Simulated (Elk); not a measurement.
# TlBr under changes of volume

One of the cells (32.153 Å³/atom); the others are scaled copies at fixed shape and fractional positions:

```xyz
2
Lattice="4.0064 0.0000 0.0000 0.0000 4.0064 0.0000 0.0000 0.0000 4.0064" Properties=species:S:1:pos:R:3 pbc="T T T"
Tl    0.0000    0.0000    0.0000
Br    2.0032    2.0032    2.0032
```

- Program: Elk 11.2.3 (patched build)
- Functional: PBEsol
- Potentials or basis: APW+lo converged
- rgkmax: 10
- k mesh: 7 × 7 × 7
- Occupations: fermi-dirac, width 0.05 eV
- Spin: no spin polarisation

| volume (Å³/atom) | energy over the lowest point (meV/atom) | gap on the mesh (eV) |
| --- | --- | --- |
| 29.631 | 0.16 | 2.11 |
| 30.262 | 0.00 | 2.13 |
| 30.892 | 1.95 | 2.16 |
| 32.153 | 11.13 | 2.22 |
| 32.783 | ? | ? |
| 33.414 | 26.03 | 2.27 |

Question: What does the run at 32.783 Å³/atom give?

Answer: Energy over the lowest point 17.96 meV/atom; gap on the mesh 2.24 eV.

Worked out: A Birch-Murnaghan fit of order 3 (a polynomial in V^(-2/3)) to the other rows has its minimum at 29.99 Å³/atom with B0 = V·E''(V) = 27 GPa and B' = 5.1. It gives 17.95 meV/atom at 32.783 Å³/atom, against the run's 17.96. A straight line through the other rows of the gap, of slope 1.37 eV per unit of ln V (its deformation potential), gives 2.24 eV, against the run's 2.24.

Energies are extrapolated to zero smearing.

Caveats: spin-orbit coupling is left out, which as a rule narrows the gap of such compounds by several tenths of an eV; an odd mesh through Γ misses points on the zone boundary, where band edges often lie.

Time and hardware: 6 timed runs behind this (PBEsol equation of state; inputs of 2 atoms) needed 41 to 49 s of wall time each (median 46 s), on 4 threads of Intel Xeon at 2.5 GHz (Skylake/Cascade Lake). Launch command: `OMP_NUM_THREADS=4 elk`. The hosts were shared with other jobs, which can slow a run.
